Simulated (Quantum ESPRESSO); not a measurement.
Crystal: TaC.

```
CELL_PARAMETERS angstrom
0.00000 2.22300 2.22300
2.22300 0.00000 2.22300
2.22300 2.22300 0.00000
ATOMIC_POSITIONS crystal
Ta 0.00000 0.00000 0.00000
C 0.50000 0.50000 0.50000
```

Base run:

| Item | Value |
| --- | --- |
| Program | Quantum ESPRESSO 7.5 |
| Functional | LDA |
| Potentials or basis | SSSP 1.3 efficiency PBE |
| Cutoff | 748 eV |
| Density cutoff | 5987 eV |
| k mesh | 10 × 10 × 10 |
| Occupations | fermi-dirac, width 0.05 eV |
| Spin | no spin polarisation |
| Hubbard terms | Ta d U = 6 eV |

Its results: band gap on the k mesh none (metal or under the smearing width); pressure -1.0 GPa.

Question: The run is repeated on the same cell with these changes: hubbard terms from Ta d U = 6 eV to none. What comes out?

Answer: Band gap on the k mesh none (metal or under the smearing width); pressure -6.3 GPa.

Caveats: the potentials were made for another functional, which shifts forces and pressure; U without spin polarisation on a metal has little footing (some runs); the U is typed as a test and isn't derived for this compound (some runs).

Wall time of the runs with 2 atoms in the input: LDA single point, 18 s; LDA+U single point, 24 s. They ran on one thread of Arm Neoverse V1. Launch command: `OMP_NUM_THREADS=1 pw.x -in pw.in > pw.out`. This isn't a like-for-like benchmark. The hosts were shared with other jobs, which can slow a run.
